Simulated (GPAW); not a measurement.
CeSb: band structure with PBE

The system is CeSb.

```
Ce Sb
1.0
     0.00000    3.19950    3.19950
     3.19950    0.00000    3.19950
     3.19950    3.19950    0.00000
Ce Sb
1 1
Direct
  0.00000 0.00000 0.00000
  0.50000 0.50000 0.50000
```

```yaml
Program: GPAW 26.7.0
Task: band structure
Functional: PBE
Potentials_or_basis: GPAW PAW data sets (gpaw-data 1.2.1)
Cutoff: 800 eV
Basis: pw
k_mesh: 5 × 5 × 5
Occupations: fermi-dirac, width 0.05 eV
Spin: collinear spin, ferromagnetic start, spin-orbit coupling
Starting_moments: "[1.0, 0.0] μB"
Maxiter: 150
Band_path: GXWKGLUWLK,UX
Band_points: 80
spin_axis_theta_degrees: 90
spin_axis_phi_degrees: 45
Soc_after_scf: second variation
```

```json
{
  "Pressure": "-0.6 GPa",
  "Band gap along the path": "none (metal or under the smearing width)",
  "Net moment": "0.89 μB per cell",
  "Site moments": "Ce +0.77; Sb -0.03 μB"
}
```

Levels at the corners of the path, in eV from the Fermi level:
| point | band 23 | band 24 | band 25 | band 26 | band 27 | band 28 | band 29 | band 30 |
| --- | --- | --- | --- | --- | --- | --- | --- | --- |
| Γ | -0.56 | -0.45 | -0.36 | -0.29 | 0.02 | 0.22 | 0.33 | 0.33 |
| X | -1.04 | -0.98 | -0.69 | -0.68 | -0.55 | -0.48 | 0.06 | 0.12 |
| W | -1.81 | -1.77 | -1.71 | -1.70 | 0.02 | 0.06 | 0.08 | 0.20 |
| K | -1.93 | -1.85 | -1.38 | -1.33 | -0.05 | 0.06 | 0.07 | 0.18 |
| Γ | -0.56 | -0.45 | -0.36 | -0.29 | 0.02 | 0.22 | 0.33 | 0.33 |
| L | -2.12 | -2.09 | -1.87 | -1.83 | 0.01 | 0.06 | 0.10 | 0.17 |
| U | -1.93 | -1.85 | -1.38 | -1.33 | -0.06 | 0.06 | 0.11 | 0.16 |
| W | -1.81 | -1.77 | -1.71 | -1.70 | 0.02 | 0.06 | 0.08 | 0.20 |
| L | -2.12 | -2.09 | -1.87 | -1.83 | 0.01 | 0.06 | 0.10 | 0.17 |
| K | -1.93 | -1.85 | -1.38 | -1.33 | -0.05 | 0.06 | 0.07 | 0.18 |
| U | -1.93 | -1.85 | -1.38 | -1.33 | -0.06 | 0.06 | 0.11 | 0.16 |
| X | -1.04 | -0.98 | -0.69 | -0.68 | -0.55 | -0.48 | 0.06 | 0.12 |

It took 3.1 min on 1 thread of Intel(R) Xeon(R) 6975P-C (Granite Rapids), with other jobs on the host, peak memory 0.79 GiB.

Caveat: one-centre terms of the f shell are cut off; the magnetic or orbital state may not be the lowest; spin-orbit coupling was added after a scalar SCF, so levels and gaps hold it while energy, forces, pressure and moments don't; this program's spin-orbit splittings come out too wide for heavy elements; without U or exact exchange the f levels are misplaced, which can close gaps and shift moments and volumes. The state reached can hang on the start; a lower one may exist.
